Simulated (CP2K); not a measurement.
Runs of CP2K 2026.2 on CuO. The typed cell holds 4 atoms: a = 2.993 Å, b = 2.993 Å, c = 5.184 Å, α = 73.22°, β = 73.22°, γ = 60.00°. The cell comes from a database or a generator and needn't be the stable form of this composition.

```tsv
task	level	potentials or basis	cell	k mesh	smearing	EPS_DEFAULT	NGRIDS	EXTRAPOLATION	optimiser	most steps	gap on the mesh (eV)	pressure (GPa)	largest force (eV/Å)
relaxation of cell and atoms	PBEsol	POTENTIAL_UZH Cu GTH-PBE-q11, O GTH-PBE-q6; TZVP-MOLOPT-PBE-GTH basis	relaxed from: all O atoms moved 0.2 Å in one direction	8 × 8 × 4	fermi-dirac 0.05 eV	1.0E-9	5	USE_PREV_P	BFGS	40	none	0.0	0.06
band structure	PBEsol	POTENTIAL_UZH Cu GTH-PBE-q11, O GTH-PBE-q6; TZVP-MOLOPT-PBE-GTH basis	all O atoms moved 0.2 Å in one direction	10 × 10 × 6	fermi-dirac 0.05 eV	1.0E-10	4	-	-	-	none	0.2	1.27
band structure	LDA	GTH_POTENTIALS Cu GTH-PADE-q11, O GTH-PADE-q6; TZVP-MOLOPT-PBE-GTH basis	all O atoms moved 0.2 Å in one direction	10 × 10 × 6	fermi-dirac 0.05 eV	1.0E-9	4	-	-	-	none	(a)	(b)
band structure	r2SCAN	POTENTIAL_UZH Cu GTH-SCAN-q11, O GTH-SCAN-q6; TZVP-MOLOPT-SCAN-GTH basis	all O atoms moved 0.2 Å in one direction	10 × 10 × 6	fermi-dirac 0.0259 eV	1.0E-9	4	-	-	-	none	0.5	-
```

Alike in all rows: no spin polarisation.

Q: Estimate the missing entries.

A: (a) -7.8; (b) 1.16.

Caveats: the basis of atomic orbitals isn't converged, which shifts pressures, moduli and gaps; the run has no spin polarisation; semilocal functionals often make such compounds metallic where correlation or magnetic order opens a gap, which also shifts bond lengths; the potentials were made for another functional, which shifts forces and pressure (some runs); forces of over 1 eV/Å show positions far from the minimum, so gaps and moduli don't describe the material at rest (some runs); the forces don't sum to zero, a sign of grid noise (some runs).

A gap of «none» marks a metal or a gap under the smearing width.

Runs at the PBE level aren't shown here.

Wall times with 4 atoms in the input: LDA band structure, 2.6 min; PBEsol band structure, 2.8 min; r2SCAN band structure, 4.6 min; PBEsol cell relaxation, 18 min. They ran on 2 MPI ranks of Arm Neoverse V1 or Arm Neoverse V2. Launch command of the longest: `OMP_NUM_THREADS=1 mpirun -n 2 cp2k.psmp -i cuo_vcrelax.inp -o cuo_vcrelax.out`. The times give a sense of scale, and aren't a controlled comparison. The hosts were shared, so the times are rough.
